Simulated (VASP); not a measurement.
LuNiC2:

```xyz
4
Lattice="3.4477 0.0000 0.0000 0.0000 2.2284 2.9570 0.0000 -2.2284 2.9570" Properties=species:S:1:pos:R:3 pbc="T T T"
Lu    0.0000    0.0000    5.9035
Ni    1.7239    0.0000    2.3000
C     1.7239   -0.6870    4.1335
C     1.7239    0.6870    4.1335
```

The cell is a database's computed one.

Base run:

```yaml
Program: VASP 6.6.1
Functional: RPBE
Potentials_or_basis: VASP PAW PBE potentials, release 64 (Lu, Ni, C)
Cutoff: 520 eV
k_mesh: 8 × 8 × 8
Occupations: fermi-dirac, width 0.05 eV
Spin: collinear spin, ferromagnetic start
Starting_moments: "[0.0, 1.0, 0.0, 0.0] μB"
```

Its results: pressure 9.4 GPa; net moment 0.00 μB per cell; largest force 0.194 eV/Å.

Problem. The run is repeated on the same cell with these changes: functional from RPBE to revPBE; further incar settings from ALGO = Normal; EDIFF = 1e-07 to ALGO = Normal; EDIFF = 1e-07; NBANDS = 34. What comes out?

Solution. Pressure 8.2 GPa; net moment 0.00 μB per cell; largest force 0.171 eV/Å.

Caveats: the PAW data sets were made with another functional, which shifts forces and pressure a little.

Wall times with 4 atoms in the input: revPBE band structure, 5.9 min; RPBE band structure, 6.5 min. They ran on one MPI rank of Intel Xeon Platinum 8488C (Sapphire Rapids). Launch command: `mpirun -np 1 vasp_std > vasp.out`. This isn't a like-for-like benchmark. The hosts were shared with other jobs.
